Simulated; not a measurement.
Calculated ¹¹⁹Sn Mössbauer parameters for SnClF

Cell: an entry of the Crystallography Open Database (COD).

Space group Pnma (No. 62); a = 6.1260, b = 4.3650, c = 10.1360 Å.

```
site  Wyckoff  site symmetry       x       y       z
  Sn       4c            .m.  0.2122  0.2500  0.0861
  Cl       4c            .m.  0.3947  0.2500  0.8638
   F       4c            .m.  0.4027  0.2500  0.5195
```

One atom of each set is listed.

All values are calculated (DFT, PBE, plane waves and PAW, scalar-relativistic, 420 eV cutoff, Γ-centred 4×5×3 k-points, Fermi–Dirac smearing 0.02 eV), not measured.

Isomer shifts (against SnO₂) follow from the electron density at the nucleus, δ = α(ρ − ρ₀), with α = 0.099 mm s⁻¹ a₀³ and ρ₀ = 183191.44 a₀⁻³ from a line fitted to 8 measured compounds at this level of theory (rms miss 0.12 mm/s). ΔE_Q = ½eQV_zz(1 + η²/3)^½ with Q = -0.132 b for the 23.9 keV state.

Q: What would the ¹¹⁹Sn spectrum's parameters be?

A: 

| site | atoms | first shell | ρ − ρ₀ (a₀⁻³) | δ (mm/s) | ΔE_Q (mm/s) | η |
| --- | --- | --- | --- | --- | --- | --- |
| Sn | 4 | 3 F at 2.18–2.39 Å, 1 Cl at 2.52 Å; also 2 Cl at 3.29 Å | 38.9 | 3.84 | 1.68 | 0.49 |

The shift of Sn is typical of Sn(II), and the large splitting points to a stereochemically active lone pair.

The largest force is 0.5 eV/Å, so the atoms aren't at the calculated equilibrium and relaxing them would move these values. Without spin–orbit coupling (the program notes it for Sn) the gradients can shift by some per cent, and by up to a factor of two, as the program warns. Shifts outside the range of the fitted compounds (-0.5 to 3.2 mm/s for Sn) are extrapolations.

Hardware: 1 thread of Intel Xeon Platinum 8375C CPU @ 2.90GHz (Ice Lake) (x86_64; 48 cores open to the job, memory cap 2.5 GiB, no GPU), a shared host with a load of 0.5 a core. Wall time 23 s, CPU time 23 s, peak memory 0.72 GiB.
